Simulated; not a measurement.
**Cu3Pd: equation of state with PBEsol**

Crystal: Cu3Pd.

```
Pd Cu
1.0
     3.69000    0.00000    0.00000
     0.00000    3.69000    0.00000
     0.00000    0.00000    3.69000
Pd Cu
1 3
Cartesian
  0.0000 0.0000 0.0000
  1.8450 1.8450 0.0000
  1.8450 0.0000 1.8450
  0.0000 1.8450 1.8450
```

```yaml
Program: an electronic-structure code
Task: equation of state
Functional: PBEsol
Potentials_or_basis: built-in PAW
Cutoff: 420 eV
Density_cutoff: 1680 eV
k_mesh: 7 × 7 × 7
Occupations: fermi-dirac, width 0.05 eV
Spin: no spin polarisation
```

The equilibrium volume is 12.21 Å³/atom. The bulk modulus is 177 GPa. The pressure derivative of the bulk modulus is 5.1.

Energy against volume, from the lowest point:
| volume (Å³/atom) | energy (meV/atom) |
| --- | --- |
| 11.807 | 7.53 |
| 12.058 | 0.68 |
| 12.310 | 0.00 |
| 12.561 | 4.78 |
| 12.812 | 14.36 |
| 13.063 | 28.17 |
| 13.315 | 45.71 |

All runs of the series together: 23 s on 2 threads of Intel(R) Xeon(R) Processor @ 2.50GHz (Skylake/Cascade Lake), with other jobs on the host.
